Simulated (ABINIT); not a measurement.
# SnS2 (Berndtite-2T) (P-3m1) in ABINIT: convergence with cutoff

Aim: find how far cutoff must go before the results for SnS2 (Berndtite-2T) settle, at BLYP. This setting moves, with any that are tied to it; all else stays.

Everything below comes from runs of ABINIT 10.8.3 (patched build). Logs are shortened: lines on timing, memory, paths and dates and some standing lists are left out, and cuts for length are marked. The log counts tension as positive stress, the text compression.

### 1 The crystal as given

The structure is trigonal, space group P-3m1 (No. 164). The conventional cell has a = 3.639 Å, b = 3.639 Å, c = 5.868 Å, α = 90.00°, β = 90.00°, γ = 120.00°. Sn (site symmetry -3m) is surrounded by 6 S at 2.56 Å. S (site symmetry 3m) has 3 Sn at 2.56 Å as nearest neighbours.

### 2 With cutoff 9 Ha

Input file run.abi:

```
# Pseudopotentials
pp_dirpath "./"
pseudos "Sn.GGA_PBE-JTH.xml, S.GGA_PBE-JTH.xml"

# Structure
acell 6.8767133675 6.8767133676 11.0889128993
rprim
     1.0000000000     0.0000000000     0.0000000000
    -0.5000000000     0.8660254038     0.0000000000
     0.0000000000     0.0000000000     1.0000000000
ntypat 2
znucl 50 16
natom 3
typat 1 2 2
xred
     0.0000000000     0.0000000000     0.0000000000
     0.6666666667     0.3333333333     0.7500000000
     0.3333333333     0.6666666667     0.2500000000

# Plane-wave basis
ecut 9.0
pawecutdg 57.2
pawxcdev 0

# k points
kptopt 1
ngkpt 8 8 5
nshiftk 1
shiftk 0.0 0.0 0.0

# Exchange and correlation
ixc -106131

# Bands and occupations
nband 17
occopt 7
tsmear 0.1 eV

# SCF cycle
nstep 100
tolvrs 1.0e-9

# Output
iomode 3
prtwf 0
prtden 0
prteig 0
prtebands 0
```

Potentials or basis: JTH PAW PBE v2.0.

On the command line:

```sh
> abinit run.abi > log 2>&1
```

Wall time 19 s (1 thread of Arm Neoverse V1, shared host); peak memory 0.12 GiB.

It converged, with:

```
Free energy                                           : -2451.3403 eV
Largest force                                         : 0.492 eV/Å
Band gap on the k mesh                                : 1.44 eV, indirect (least direct gap 1.85 eV)
Valence electrons inside the program's atomic spheres : Sn 11.95; S 3.60
```

### 3 With cutoff 11 Ha

run.abi: that of step 2 with these lines changed.

```diff
@@ -20,3 +20,3 @@
 # Plane-wave basis
-ecut 9.0
+ecut 11.0
 pawecutdg 57.2
```

Potentials or basis: JTH PAW PBE v2.0.

On the command line:

```sh
> abinit run.abi > log 2>&1
```

Wall time 26 s (1 thread of Arm Neoverse V1, shared host); peak memory 0.13 GiB.

It converged, with:

```yaml
Free_energy: -2455.2508 eV
Largest_force: 0.519 eV/Å
Band_gap_on_the_k_mesh: 1.45 eV, indirect (least direct gap 1.87 eV)
Valence_electrons_inside_the_program's_atomic_spheres: Sn 11.95; S 3.60
```

### 4 With cutoff 13 Ha

run.abi: that of step 3 with these lines changed.

```diff
@@ -20,3 +20,3 @@
 # Plane-wave basis
-ecut 11.0
+ecut 13.0
 pawecutdg 57.2
```

On the command line:

```sh
> abinit run.abi > log 2>&1
```

Run time: 28 s. Hardware: 1 thread of Arm Neoverse V1, shared host; peak memory 0.13 GiB.

Results (log left out):

* Free energy: -2455.7455 eV
* Largest force: 0.525 eV/Å
* Band gap on the k mesh: 1.44 eV, indirect (least direct gap 1.87 eV)
* Valence electrons inside the program's atomic spheres: Sn 11.95; S 3.60

### 5 With cutoff 15.5 Ha

run.abi: that of step 4 with these lines changed.

```diff
@@ -20,3 +20,3 @@
 # Plane-wave basis
-ecut 13.0
+ecut 15.5
 pawecutdg 57.2
```

On the command line:

```sh
> abinit run.abi > log 2>&1
```

Wall time 35 s (1 thread of Arm Neoverse V1, shared host); peak memory 0.14 GiB.

Results (log left out):

* Free energy: -2455.7717 eV
* Largest force: 0.525 eV/Å
* Band gap on the k mesh: 1.44 eV, indirect (least direct gap 1.87 eV)
* Valence electrons inside the program's atomic spheres: Sn 11.95; S 3.60

### 6 With cutoff 18.5 Ha

run.abi: that of step 5 with these lines changed.

```diff
@@ -20,3 +20,3 @@
 # Plane-wave basis
-ecut 15.5
+ecut 18.5
 pawecutdg 57.2
```

Potentials or basis: JTH PAW PBE v2.0.

On the command line:

```sh
> abinit run.abi > log 2>&1
```

It took 45 s on 1 thread of Arm Neoverse V1, shared host; peak memory 0.15 GiB.

It converged, with:

```
Free energy                                           : -2455.8152 eV
Largest force                                         : 0.521 eV/Å
Band gap on the k mesh                                : 1.44 eV, indirect (least direct gap 1.88 eV)
Valence electrons inside the program's atomic spheres : Sn 11.95; S 3.59
```

### 7 With cutoff 22 Ha

run.abi: that of step 6 with these lines changed.

```diff
@@ -20,3 +20,3 @@
 # Plane-wave basis
-ecut 18.5
+ecut 22.0
 pawecutdg 57.2
```

On the command line:

```sh
> abinit run.abi > log 2>&1
```

It took 52 s on 1 thread of Arm Neoverse V1, shared host; peak memory 0.16 GiB.

It converged, with:

```yaml
Free_energy: -2455.8283 eV
Pressure: 8.8 GPa
Largest_force: 0.520 eV/Å
Band_gap_on_the_k_mesh: 1.44 eV, indirect (least direct gap 1.88 eV)
Valence_electrons_inside_the_program's_atomic_spheres: Sn 11.95; S 3.59
```

### 8 With cutoff 25.5 Ha

run.abi: that of step 7 with these lines changed.

```diff
@@ -20,3 +20,3 @@
 # Plane-wave basis
-ecut 22.0
+ecut 25.5
 pawecutdg 57.2
```

On the command line:

```sh
> abinit run.abi > log 2>&1
```

It took 58 s on 1 thread of Arm Neoverse V1, shared host; peak memory 0.18 GiB.

Results (log left out):

* Free energy: -2455.8371 eV
* Pressure: 8.6 GPa
* Largest force: 0.519 eV/Å
* Band gap on the k mesh: 1.44 eV, indirect (least direct gap 1.88 eV)
* Valence electrons inside the program's atomic spheres: Sn 11.95; S 3.59

### 9 With cutoff 29.5 Ha

run.abi: that of step 8 with these lines changed.

```diff
@@ -20,3 +20,3 @@
 # Plane-wave basis
-ecut 25.5
+ecut 29.5
 pawecutdg 57.2
```

Potentials or basis: JTH PAW PBE v2.0.

On the command line:

```sh
> abinit run.abi > log 2>&1
```

Run time: 78 s. Hardware: 1 thread of Arm Neoverse V1, shared host; peak memory 0.2 GiB.

The run converged. Its results:

```yaml
Free_energy: -2455.8532 eV
Pressure: 8.7 GPa
Largest_force: 0.520 eV/Å
Band_gap_on_the_k_mesh: 1.44 eV, indirect (least direct gap 1.88 eV)
Valence_electrons_inside_the_program's_atomic_spheres: Sn 11.95; S 3.59
```

### 10 With cutoff 35 Ha

run.abi: that of step 9 with these lines changed.

```diff
@@ -20,3 +20,3 @@
 # Plane-wave basis
-ecut 29.5
+ecut 35.0
 pawecutdg 57.2
```

Potentials or basis: JTH PAW PBE v2.0.

On the command line:

```sh
> abinit run.abi > log 2>&1
```

run.abo:

```text
.Version 10.8.3 of ABINIT
 Symmetries : space group P-3 m 1 (#164); Bravais hP (primitive hexag.)
================================================================================
 Values of the parameters that define the memory need of the present run
     intxc =       0    ionmov =       0      iscf =      17    lmnmax =      18
     lnmax =       6     mgfft =      60  mpssoang =       3    mqgrid =    3776
     natom =       3  nloc_mem =       2    nspden =       1   nspinor =       1
    nsppol =       1      nsym =      12    n1xccc =       1    ntypat =       2
    occopt =       7   xclevel =       2
       mpw =        4504          nfft =       96000          nkpt =          40
 PAW method is used; the additional fine FFT grid is defined by:
   mgfftf=        80    nfftf =    184320
================================================================================
================================================================================

--------------------------------------------------------------------------------
------------- Echo of variables that govern the present computation ------------
--------------------------------------------------------------------------------
 -outvars: echo values of preprocessed input variables --------
            acell      6.8767133675E+00  6.8767133676E+00  1.1088912899E+01 Bohr
              amu      1.18710000E+02  3.20660000E+01
             ecut      3.50000000E+01 Hartree
              ixc     -106131
         kptrlatt        8    0    0      0    8    0      0    0    5
          kptrlen      5.50137069E+01
            natom           3
            nband          17
            ngfft          40      40      60
          ngfftdg          48      48      80
             nkpt          40
            nstep         100
             nsym          12
           ntypat           2
           occopt           7
        pawecutdg      5.72000000E+01 Hartree
         pawxcdev           0
           prtden           0
        prtebands           0
           prteig           0
            prtwf           0
            rprim      1.0000000000E+00  0.0000000000E+00  0.0000000000E+00
                      -5.0000000000E-01  8.6602540380E-01  0.0000000000E+00
                       0.0000000000E+00  0.0000000000E+00  1.0000000000E+00
          spgroup         164
           tolvrs      1.00000000E-09
           tsmear      3.67493222E-03 Hartree
            typat      1  2  2
           useylm           1
           xangst      0.0000000000E+00  0.0000000000E+00  0.0000000000E+00
                       1.8194999988E+00  1.0504888141E+00  4.4009999970E+00
                      -1.7638748468E-11  2.1009776282E+00  1.4669999990E+00
            xcart      0.0000000000E+00  0.0000000000E+00  0.0000000000E+00
                       3.4383566837E+00  1.9851361570E+00  8.3166846745E+00
                      -3.3332403808E-11  3.9702723140E+00  2.7722282248E+00
             xred      0.0000000000E+00  0.0000000000E+00  0.0000000000E+00
                       6.6666666667E-01  3.3333333333E-01  7.5000000000E-01
                       3.3333333333E-01  6.6666666667E-01  2.5000000000E-01
[... 134 lines left out ...]
    2      1.81949999875332     1.05048881411000     4.40099999701272
    3     -0.00000000001764     2.10097762822000     1.46699999900424

 cartesian forces (hartree/bohr) at end:
    1     -0.00000000000000    -0.00000000000000    -0.00000000000000
    2     -0.00000000000000     0.00000000000000    -0.01010037012589
    3      0.00000000000000    -0.00000000000000     0.01010037012589
 frms,max,avg= 4.7613601E-03 1.0100370E-02   0.000E+00  0.000E+00  0.000E+00 h/b

 cartesian forces (eV/Angstrom) at end:
    1     -0.00000000000000    -0.00000000000000    -0.00000000000000
    2     -0.00000000000000     0.00000000000000    -0.51938191450137
    3      0.00000000000000    -0.00000000000000     0.51938191450137
 frms,max,avg= 2.4483898E-01 5.1938191E-01   0.000E+00  0.000E+00  0.000E+00 e/A
 length scales=  6.876713367500  6.876713367600 11.088912899300 bohr
              =  3.638999997524  3.638999997577  5.867999996017 angstroms
 Fermi (or HOMO) energy (hartree) =   0.20800   Average Vxc (hartree)=  -0.33842
 Eigenvalues (hartree) for nkpt=  40  k points:
 kpt#   1, nband= 17, wtk=  0.00313, kpt=  0.0000  0.0000  0.0000 (reduced coord)
  -0.58989   -0.58989   -0.58807   -0.58714   -0.58714   -0.32697   -0.25129   -0.02547
   0.15793    0.15793    0.16930    0.16930    0.18191    0.25096    0.32081    0.38246
   0.38246
      occupation numbers for kpt#   1
   2.00000    2.00000    2.00000    2.00000    2.00000    2.00000    2.00000    2.00000
   2.00000    2.00000    2.00000    2.00000    2.00000    0.00000    0.00000    0.00000
   0.00000
 prteigrs : prtvol=0 or 1, do not print more k-points.

--- !EnergyTerms
iteration_state     : {dtset: 1, }
comment             : Components of total free energy in Hartree
kinetic             :  2.08349456991510E+01
hartree             :  3.57657335978435E+01
xc                  : -1.41086869260009E+01
Ewald energy        : -5.87863436932312E+01
psp_core            :  1.84300265504957E+00
local_psp           : -9.56980924711930E+01
PAW spherical_terms :  1.98983623398396E+01
internal            : -9.02510787985413E+01
'-kT*entropy'       : -9.64458074064201E-18
total_energy        : -9.02510787985413E+01
total_energy_eV     : -2.45585696430357E+03
...

--- !EnergyTermsDC
iteration_state     : {dtset: 1, }
comment             : '"Double-counting" decomposition of free energy'
band_energy         : -5.89077984118398E+00
Ewald energy        : -5.87863436932312E+01
psp_core            :  1.84300265504957E+00
xc_dc               : -3.79484332683756E+01
PAW spherical_terms :  1.05314836424577E+01
internal            : -9.02510705052836E+01
'-kT*entropy'       : -9.64458074064201E-18
total_energy_dc     : -9.02510705052836E+01
total_energy_dc_eV  : -2.45585673863253E+03
...

--- !EnergyTermsWithPAWCore
iteration_state     : {dtset: 1, }
comment             : 'Components of total free energy, including PAW core contributions'
Total energy        : -6.97668986788316E+03
Total energy DC     : -6.97668985958990E+03
Total energy (eV)   : -1.89845402713391E+05
Total energy DC (eV): -1.89845402487720E+05
...

 Cartesian components of stress tensor (hartree/bohr^3)
  sigma(1 1)= -3.21833185E-04  sigma(3 2)=  0.00000000E+00
  sigma(2 2)= -3.21833186E-04  sigma(3 1)=  0.00000000E+00
  sigma(3 3)= -2.49630018E-04  sigma(2 1)=  3.13708580E-14

-Cartesian components of stress tensor (GPa)         [Pressure=  8.7606E+00 GPa]
- sigma(1 1)= -9.46865922E+00  sigma(3 2)=  0.00000000E+00
- sigma(2 2)= -9.46865923E+00  sigma(3 1)=  0.00000000E+00
- sigma(3 3)= -7.34436869E+00  sigma(2 1)=  9.22962508E-10

== END DATASET(S) ==============================================================
================================================================================

 -outvars: echo values of variables after computation  --------
            acell      6.8767133675E+00  6.8767133676E+00  1.1088912899E+01 Bohr
           etotal     -9.0251070505E+01
            fcart     -0.0000000000E+00 -0.0000000000E+00 -0.0000000000E+00
                      -3.1324792287E-28  5.4256131775E-28 -1.0100370126E-02
                       3.1324792287E-28 -5.4256131775E-28  1.0100370126E-02
            rprim      1.0000000000E+00  0.0000000000E+00  0.0000000000E+00
                      -5.0000000000E-01  8.6602540380E-01  0.0000000000E+00
                       0.0000000000E+00  0.0000000000E+00  1.0000000000E+00
           strten     -3.2183318547E-04 -3.2183318571E-04 -2.4963001786E-04
                       0.0000000000E+00  0.0000000000E+00  3.1370858003E-14
           xangst      0.0000000000E+00  0.0000000000E+00  0.0000000000E+00
                       1.8194999988E+00  1.0504888141E+00  4.4009999970E+00
                      -1.7638748468E-11  2.1009776282E+00  1.4669999990E+00
             xred      0.0000000000E+00  0.0000000000E+00  0.0000000000E+00
                       6.6666666667E-01  3.3333333333E-01  7.5000000000E-01
                       3.3333333333E-01  6.6666666667E-01  2.5000000000E-01
 Calculation completed.
```

It took 96 s on 1 thread of Arm Neoverse V1, shared host; peak memory 0.23 GiB.

Results:

```
Free energy                                           : -2455.8567 eV
Pressure                                              : 8.8 GPa
Largest force                                         : 0.519 eV/Å
Band gap on the k mesh                                : 1.44 eV, indirect (least direct gap 1.88 eV)
Valence electrons inside the program's atomic spheres : Sn 11.95; S 3.59
```

### 11 Summary

```csv
cutoff,"energy less the tightest run, at zero smearing (meV/atom)",largest force (eV/Å),gap on the mesh (eV),SCF cycles,CPU time (s),peak memory (GiB)
9 Ha,1505.47,0.492,1.442,11,19,0.12
11 Ha,201.99,0.519,1.451,11,26,0.13
13 Ha,37.08,0.525,1.440,11,28,0.13
15.5 Ha,28.33,0.525,1.436,11,35,0.14
18.5 Ha,13.85,0.521,1.437,11,45,0.15
22 Ha,9.48,0.520,1.438,11,52,0.16
25.5 Ha,6.55,0.519,1.437,10,58,0.18
29.5 Ha,1.19,0.520,1.437,10,78,0.2
35 Ha,0.00,0.519,1.437,10,96,0.23
```

Against the tightest run, the largest force stays within 0.005 eV/Å from 18.5 Ha on; the gap on the mesh stays within 0.01 eV from 13 Ha on. Not settled before the last step: the energy (to 1 meV/atom). The tightest run that finished is the yardstick and may itself not be fully converged.

Caveats: the PAW data sets were made with another functional, which shifts forces and pressure a little; spin-orbit coupling is left out, which moves the levels of the heavy elements; an odd mesh through Γ misses points on the zone boundary, where band edges often lie; this functional lacks dispersion, which binds the layers, so the pressure and a relaxed spacing across them are unreliable.
